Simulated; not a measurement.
Cd₂SiO₄ (Fddd) from a database structure, relaxed with r2SCAN. The symmetry is Fddd (No. 70, orthorhombic); conventional cell a = 6.013 Å, b = 9.815 Å, c = 11.870 Å, 12.51 Å³ an atom. Cd is surrounded by 6 O at 2.20–2.44 Å; Si is surrounded by 4 O at 1.64 Å; O is surrounded by 1 Si at 1.64 Å and 3 Cd at 2.20–2.44 Å.

3 runs of a PAW code on this cell differ in the functional (and in the settings that go with it). Levels are in eV from each run's valence top; v1 is the last filled band, c1 the first empty one.

Run A, mean stress +0.3 GPa (compression positive):

| point | v4 | v3 | v2 | v1 | c1 | c2 |
| --- | --- | --- | --- | --- | --- | --- |
| Γ | -0.74 | -0.70 | -0.19 | -0.11 | 3.21 | 7.07 |
| Y | -0.56 | -0.56 | -0.41 | -0.41 | 5.81 | 5.81 |
| T | -0.48 | -0.48 | -0.39 | -0.39 | 6.71 | 6.71 |
| Z | -0.21 | -0.21 | -0.08 | -0.08 | 5.60 | 5.60 |
| Σ₀ | -0.82 | -0.48 | -0.39 | -0.20 | 6.72 | 6.75 |
| C₀ | -0.59 | -0.59 | -0.47 | -0.47 | 6.46 | 6.46 |

Run B, mean stress +5.6 GPa (compression positive):

| point | v4 | v3 | v2 | v1 | c1 | c2 |
| --- | --- | --- | --- | --- | --- | --- |
| Γ | -0.72 | -0.58 | -0.12 | -0.11 | 1.66 | 5.32 |
| Y | -0.48 | -0.48 | -0.38 | -0.38 | 4.17 | 4.17 |
| T | -0.43 | -0.43 | -0.35 | -0.35 | 5.04 | 5.04 |
| Z | -0.14 | -0.14 | -0.07 | -0.07 | 3.97 | 3.97 |
| Σ₀ | -0.74 | -0.44 | -0.35 | -0.16 | 5.05 | 5.06 |
| C₀ | -0.54 | -0.54 | -0.42 | -0.42 | 4.75 | 4.75 |

Run C, mean stress 0.0 GPa (compression positive):

| point | v4 | v3 | v2 | v1 | c1 | c2 |
| --- | --- | --- | --- | --- | --- | --- |
| Γ | -0.73 | -0.62 | -0.14 | -0.11 | 2.18 | 5.87 |
| Y | -0.51 | -0.51 | -0.39 | -0.39 | 4.71 | 4.71 |
| T | -0.44 | -0.44 | -0.35 | -0.35 | 5.57 | 5.57 |
| Z | -0.16 | -0.16 | -0.07 | -0.07 | 4.49 | 4.49 |
| Σ₀ | -0.77 | -0.44 | -0.36 | -0.17 | 5.57 | 5.61 |
| C₀ | -0.55 | -0.55 | -0.44 | -0.44 | 5.30 | 5.30 |

Problem. Match the runs to PBE, r2SCAN, HSE06.

Solution. A is HSE06, B is PBE, C is r2SCAN. In order of the gap: PBE 1.66, r2SCAN 2.18, HSE06 3.21 eV.

No spin polarisation and no zero-point or thermal motion.

Spin-orbit coupling is left out.

The program warns that its thresholds are loose for a hybrid's stress.

The meshes of the hybrids are coarse, so their gaps aren't converged to the digits shown.

Wall times with 14 atoms in the input: PBE band structure, 9.9 s; r2SCAN single point, 20 s; r2SCAN relaxation, 35 s; PBE relaxation, 83 s; HSE06 single point, 2.1 min. They ran on one NVIDIA H100 GPU, with 2 threads of AMD EPYC 7R13 (Zen 3). This isn't a like-for-like benchmark. The hosts were shared with other jobs. The program was a development build.
